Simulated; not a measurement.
**HgS: the effect of functional**

The system is HgS.

```xyz
2
Lattice="0.0000 2.9259 2.9259 2.9259 0.0000 2.9259 2.9259 2.9259 0.0000" Properties=species:S:1:pos:R:3 pbc="T T T"
Hg    0.0000    0.0000    0.0000
S     4.3888    4.3888    4.3888
```

Measurements of this composition are mostly on another form, of space group No. 152.

Alike in all runs:

- Program: an electronic-structure code
- Task: single point
- Potentials or basis: all-electron PAW datasets made for the crystal
- k mesh: 6 × 6 × 6
- Occupations: fermi-dirac, width 0.05 eV
- Spin: no spin polarisation

**Question.** One run gave: gap on the mesh none; pressure 0.8 GPa. Which functional did it use?
A. PBE0
B. PBEsol
C. HSE06

**Answer.** B.

| functional | cutoff | gap on the mesh (eV) | pressure (GPa) |
| --- | --- | --- | --- |
| PBEsol | 260 eV (chosen from the basis error) | none | 0.8 |
| HSE06 | 290 eV (chosen from the basis error) | 0.43 | 2.4 |
| PBE0 | 290 eV (chosen from the basis error) | 1.03 | 2.3 |

Caveats: the program warned that the printed levels may be off, so bands, gaps and densities of states are rough (some runs); spin-orbit coupling is left out, which moves the levels of the heavy elements (some runs); the k mesh is thin for a metal, which can move the energy by tens of meV per atom (some runs).

A gap of «none» marks a metal or a gap under the smearing width.

The runs don't all hold the same shells in valence.

Runs at the PBE level aren't shown here.

Wall-clock times with 2 atoms in the input: PBEsol single point, 6.2 s; PBE0 single point, 6.4 min; HSE06 single point, 6.5 min. They ran on 2 threads of Intel Xeon at 2.5 GHz (Skylake/Cascade Lake). The times give a sense of scale, and aren't a controlled comparison. The hosts were shared, so the times are rough. The program was a development build.
